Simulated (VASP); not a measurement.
# MoTe₂: how does this run end? (density of states)

MoTe₂, P6_3/mmc (no. 194), 6 atoms in the cell. PBE; PAW potentials Te, Mo_sv (PBE set).

INCAR.step1:
```
GGA = PE
ISMEAR = 0
SIGMA = 0.03
LWAVE = F
LCHARG = T
NBANDS = 50
PREC = Accurate
LASPH = T
LREAL = F
ALGO = Normal
EDIFF = 1E-6
NELM = 120
GGA_COMPAT = F
ENCUT = 280
EFERMI = MIDGAP
LMAXMIX = 4
KPAR = 2
```

INCAR.step2:
```
GGA = PE
ISMEAR = -5
LWAVE = F
LCHARG = F
NBANDS = 50
PREC = Accurate
LASPH = T
LREAL = F
ALGO = Normal
EDIFF = 1E-6
NELM = 90
GGA_COMPAT = F
ENCUT = 280
EFERMI = MIDGAP
LMAXMIX = 4
NEDOS = 2001
LORBIT = 11
EMIN = -5.4236
EMAX = 16.5764
ICHARG = 11
```

KPOINTS.step1:
```
k-points
0
Gamma
  7 7 2
```

KPOINTS.step2:
```
Automatic mesh
0
Gamma
  1 1 1
  0 0 0
```

POSCAR:
```
Te2Mo
1.0
    3.5182000000      0.0000000000      0.0000000000
   -1.7591000000      3.0468505756      0.0000000000
    0.0000000000      0.0000000000     13.9736000000
Te Mo
4 2
Direct
    0.6666666667      0.3333333333      0.3790000000
    0.3333333333      0.6666666667      0.8790000000
    0.6666666667      0.3333333333      0.1210000000
    0.3333333333      0.6666666667      0.6210000000
    0.6666666667      0.3333333333      0.7500000000
    0.3333333333      0.6666666667      0.2500000000
```

Commands (each step's output is kept before the next begins):
```
cat potpaw_PBE.64/Te/POTCAR potpaw_PBE.64/Mo_sv/POTCAR > POTCAR
cp INCAR.step1 INCAR
cp KPOINTS.step1 KPOINTS
mpirun -np 2 vasp_std > vasp.out
cp INCAR.step2 INCAR
cp KPOINTS.step2 KPOINTS
mpirun -np 2 vasp_std > vasp.out
```

## Answer

VASP stops with «IBZKPT: tetrahedron method fails for NKPT<4. NKPT = 1».

Cause: tetrahedra on too few k points. The tetrahedron method (ISMEAR = -5 or -4) interpolates between k points, and needs at least four that differ by symmetry.

What mends it: k mesh: 1 × 1 × 1 becomes 12 × 12 × 3.

The faulty run was also given a lower NELM, to keep it short.
